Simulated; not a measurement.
Crystal: Li.

```
CELL_PARAMETERS angstrom
-1.75465 1.75465 1.75465
1.75465 -1.75465 1.75465
1.75465 1.75465 -1.75465
ATOMIC_POSITIONS crystal
Li 0.00000 0.00000 0.00000
```

| Property | Result |
| --- | --- |
| Program | unnamed code |
| Task | relaxation of cell and atoms |
| Functional | PBE |
| Dispersion | D3(BJ) |
| Potentials or basis | built-in PAW |
| Cutoff | 420 eV (not typed: the program's choice for these potentials) |
| k mesh | 11 × 11 × 11 |
| Occupations | fermi-dirac, width 0.05 eV |
| Spin | no spin polarisation |

At the start: volume 21.61 Å³/atom.

Q: Where does the relaxation end?

A: It ends after 5 steps and the volume is 18.36 Å³/atom (-15.0 %); space group Im-3m (No. 229, to 0.05 Å).

Step by step:
```csv
step,energy change (eV),largest force (eV/Å),volume (Å³)
1,0.0000,0.0000,21.61
2,-0.0146,0.0000,20.19
3,-0.0224,0.0000,17.92
4,-0.0228,0.0000,18.36
5,-0.0228,0.0000,18.36
```

Final structure:
```cif
data_structure
_symmetry_space_group_name_H-M 'P 1'
_symmetry_Int_Tables_number 1
_cell_length_a 2.8785
_cell_length_b 2.8785
_cell_length_c 2.8785
_cell_angle_alpha 109.471
_cell_angle_beta 109.471
_cell_angle_gamma 109.471
_cell_volume 18.36
loop_
_atom_site_label
_atom_site_type_symbol
_atom_site_fract_x
_atom_site_fract_y
_atom_site_fract_z
_atom_site_occupancy
Li1 Li 0.00000 0.00000 0.00000 1
```

The cell as given is a measured one (21.61 Å³/atom); PBE+D3(BJ) puts the equilibrium volume -15.0 % from it, thermal expansion not counted.

Caveat: the volume moved by over 15 %; the plane-wave basis is chosen anew once the cell has moved, so the energies of steps on either side of that aren't comparable; the volume moved by -15 % from the deposited cell, more than functionals usually miss; pairwise dispersion overbinds metals, which lowers pressure and volume.

The PBE+D3(BJ) cell relaxation behind this needed 1.5 s of wall time on 2 threads of Arm Neoverse V1, with a peak memory of 0.26 GiB. Launch command: `dft run input.yaml --threads 2 --pin off --max-ram 5120MiB --backend cpu --events-out ev --progress --plain --runs-dir out`. The host was shared, so the time is rough. The program was a development build.
